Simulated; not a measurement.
Input, command and steps of a relaxation.

```yaml
crystal:
  lattice:
    - [6.1229562926, 0.0, 0.0]
    - [-3.0614781463, 5.3026356957, 0.0]
    - [0.0, 0.0, 23.2472951114]
  atoms:
    - { symbol: Cl, position: [0.9756072193, 0.3375489768, 0.3226181783] }
    - { symbol: Cl, position: [0.6624510232, 0.6380582425, 0.3226181783] }
    - { symbol: Cl, position: [0.3619417575, 0.0243927807, 0.3226181783] }
    - { symbol: W, position: [0.6666666667, 0.3333333333, 0.3797783974] }
    - { symbol: Cl, position: [0.357726114, 0.3291176899, 0.4369386165] }
    - { symbol: Cl, position: [0.6708823101, 0.0286084242, 0.4369386165] }
    - { symbol: Cl, position: [0.9713915758, 0.642273886, 0.4369386165] }
    - { symbol: Cl, position: [0.642273886, 0.6708823101, 0.5630613835] }
    - { symbol: Cl, position: [0.3291176899, 0.9713915758, 0.5630613835] }
    - { symbol: Cl, position: [0.0286084242, 0.357726114, 0.5630613835] }
    - { symbol: W, position: [0.3333333333, 0.6666666667, 0.6202216026] }
    - { symbol: Cl, position: [0.0243927807, 0.6624510232, 0.6773818217] }
    - { symbol: Cl, position: [0.3375489768, 0.3619417575, 0.6773818217] }
    - { symbol: Cl, position: [0.6380582425, 0.9756072193, 0.6773818217] }
basis:
  ecutwfc: 420
kpoints:
  mp_grid: { grid: [6, 6, 1] }
hamiltonian:
  xc: pbe
  dispersion: d3bj
scf:
  occupations: { method: gaussian, width: 0.05 }
output:
  forces: true
  eigenvalues: true
relax:
  adjacent_minimum: "off"
  f_tol: 0.02
  max_steps: 60
efield:
  axis: 3
  dipole_correction: true
  ramp_width: 0.04
```

```bash
dft run input.yaml --threads 2 --pin off --max-ram 5632MiB --backend cpu --events-out ev --progress --plain --runs-dir out
```

These are results of DFT PBE+D3(BJ), scalar-relativistic, plane waves, PAW, not measurements.

Of 5 frames 5 are shown, positions in Å and forces in eV/Å; the SCF threshold varies from step to step.

```xyz
14
Lattice="6.1230 0.0000 0.0000 -3.0615 5.3026 0.0000 0.0000 0.0000 23.2473" Properties=species:S:1:pos:R:3:forces:R:3 pbc="T T T" step=1 free_energy_over_end_meV_per_atom=0.05
Cl    4.9402    1.7899    7.5000    0.0050   -0.0090   -0.0230
Cl    2.1028    3.3834    7.5000    0.0050    0.0090   -0.0230
Cl    2.1415    0.1293    7.5000   -0.0100    0.0000   -0.0230
W     3.0615    1.7675    8.8288    0.0000    0.0000    0.0640
Cl    1.1828    1.7452   10.1576    0.0100    0.0010   -0.0040
Cl    4.0202    0.1517   10.1576   -0.0060    0.0080   -0.0040
Cl    3.9815    3.4057   10.1576   -0.0040   -0.0090   -0.0040
Cl    1.8787    3.5574   13.0897   -0.0100   -0.0010    0.0040
Cl   -0.9587    5.1509   13.0897    0.0060   -0.0080    0.0040
Cl   -0.9200    1.8969   13.0897    0.0040    0.0090    0.0040
W     0.0000    3.5351   14.4185    0.0000    0.0000   -0.0640
Cl   -1.8787    3.5127   15.7473   -0.0050    0.0090    0.0230
Cl    0.9587    1.9192   15.7473   -0.0050   -0.0090    0.0230
Cl    0.9200    5.1733   15.7473    0.0100    0.0000    0.0230
14
Lattice="6.1230 0.0000 0.0000 -3.0615 5.3026 0.0000 0.0000 0.0000 23.2473" Properties=species:S:1:pos:R:3:forces:R:3 pbc="T T T" step=2 free_energy_over_end_meV_per_atom=0.05 taken_back
Cl    4.9354    1.7833    7.4716    0.0200   -0.0020    0.0180
Cl    2.1108    3.3825    7.4716   -0.0080    0.0180    0.0180
Cl    2.1382    0.1368    7.4716   -0.0120   -0.0160    0.0180
W     3.0615    1.7675    8.8095    0.0000    0.0000    0.0040
Cl    1.1850    1.7462   10.1403   -0.0090    0.0050   -0.0140
Cl    4.0182    0.1531   10.1403    0.0000   -0.0100   -0.0140
Cl    3.9813    3.4033   10.1403    0.0090    0.0060   -0.0140
Cl    1.8765    3.5564   13.1070    0.0090   -0.0050    0.0140
Cl   -0.9567    5.1495   13.1070    0.0000    0.0100    0.0140
Cl   -0.9198    1.8994   13.1070   -0.0090   -0.0060    0.0140
W     0.0000    3.5351   14.4378    0.0000    0.0000   -0.0040
Cl   -1.8739    3.5193   15.7757   -0.0200    0.0020   -0.0180
Cl    0.9506    1.9201   15.7757    0.0080   -0.0180   -0.0180
Cl    0.9233    5.1659   15.7757    0.0120    0.0160   -0.0180
14
Lattice="6.1230 0.0000 0.0000 -3.0615 5.3026 0.0000 0.0000 0.0000 23.2473" Properties=species:S:1:pos:R:3:forces:R:3 pbc="T T T" step=3 free_energy_over_end_meV_per_atom=0.05
Cl    4.9402    1.7899    7.5000    0.0050   -0.0090   -0.0230
Cl    2.1028    3.3834    7.5000    0.0050    0.0090   -0.0230
Cl    2.1415    0.1293    7.5000   -0.0100    0.0000   -0.0230
W     3.0615    1.7675    8.8288    0.0000    0.0000    0.0640
Cl    1.1828    1.7452   10.1576    0.0100    0.0010   -0.0040
Cl    4.0202    0.1517   10.1576   -0.0060    0.0080   -0.0040
Cl    3.9815    3.4057   10.1576   -0.0040   -0.0090   -0.0040
Cl    1.8787    3.5574   13.0897   -0.0100   -0.0010    0.0040
Cl   -0.9587    5.1509   13.0897    0.0060   -0.0080    0.0040
Cl   -0.9200    1.8969   13.0897    0.0040    0.0090    0.0040
W     0.0000    3.5351   14.4185    0.0000    0.0000   -0.0640
Cl   -1.8787    3.5127   15.7473   -0.0050    0.0090    0.0230
Cl    0.9587    1.9192   15.7473   -0.0050   -0.0090    0.0230
Cl    0.9200    5.1733   15.7473    0.0100    0.0000    0.0230
14
Lattice="6.1230 0.0000 0.0000 -3.0615 5.3026 0.0000 0.0000 0.0000 23.2473" Properties=species:S:1:pos:R:3:forces:R:3 pbc="T T T" step=4 free_energy_over_end_meV_per_atom=0.05 taken_back
Cl    4.9354    1.7833    7.4712    0.0190   -0.0020    0.0180
Cl    2.1108    3.3825    7.4712   -0.0080    0.0180    0.0180
Cl    2.1382    0.1368    7.4712   -0.0120   -0.0160    0.0180
W     3.0615    1.7675    8.8090    0.0000    0.0000    0.0040
Cl    1.1850    1.7462   10.1398   -0.0090    0.0050   -0.0140
Cl    4.0182    0.1531   10.1398    0.0000   -0.0100   -0.0140
Cl    3.9813    3.4033   10.1398    0.0090    0.0060   -0.0140
Cl    1.8765    3.5564   13.1075    0.0090   -0.0050    0.0140
Cl   -0.9567    5.1495   13.1075    0.0000    0.0100    0.0140
Cl   -0.9198    1.8994   13.1075   -0.0090   -0.0060    0.0140
W     0.0000    3.5351   14.4383    0.0000    0.0000   -0.0040
Cl   -1.8740    3.5193   15.7761   -0.0190    0.0020   -0.0180
Cl    0.9507    1.9201   15.7761    0.0080   -0.0180   -0.0180
Cl    0.9233    5.1659   15.7761    0.0120    0.0160   -0.0180
14
Lattice="6.1230 0.0000 0.0000 -3.0615 5.3026 0.0000 0.0000 0.0000 23.2473" Properties=species:S:1:pos:R:3:forces:R:3 pbc="T T T" step=5 free_energy_over_end_meV_per_atom=0.00
Cl    4.9387    1.7852    7.4863    0.0000   -0.0040    0.0000
Cl    2.1075    3.3844    7.4863    0.0040    0.0030    0.0000
Cl    2.1382    0.1329    7.4863   -0.0040    0.0020    0.0000
W     3.0615    1.7675    8.8196    0.0000    0.0000    0.0100
Cl    1.1835    1.7464   10.1482    0.0000    0.0030   -0.0030
Cl    4.0188    0.1517   10.1482   -0.0030   -0.0010   -0.0030
Cl    3.9821    3.4045   10.1482    0.0030   -0.0020   -0.0030
Cl    1.8780    3.5563   13.0991    0.0000   -0.0030    0.0030
Cl   -0.9573    5.1509   13.0991    0.0030    0.0010    0.0030
Cl   -0.9207    1.8981   13.0991   -0.0030    0.0020    0.0030
W     0.0000    3.5351   14.4277    0.0000    0.0000   -0.0100
Cl   -1.8773    3.5174   15.7610    0.0000    0.0040    0.0000
Cl    0.9540    1.9182   15.7610   -0.0040   -0.0030    0.0000
Cl    0.9233    5.1697   15.7610    0.0040   -0.0020    0.0000
```

Time: 100 s on 2 threads of Arm Neoverse V1, with other jobs on the host, peak memory 1.1 GiB.

Spin-orbit coupling is left out, which matters for the bands of heavy elements.
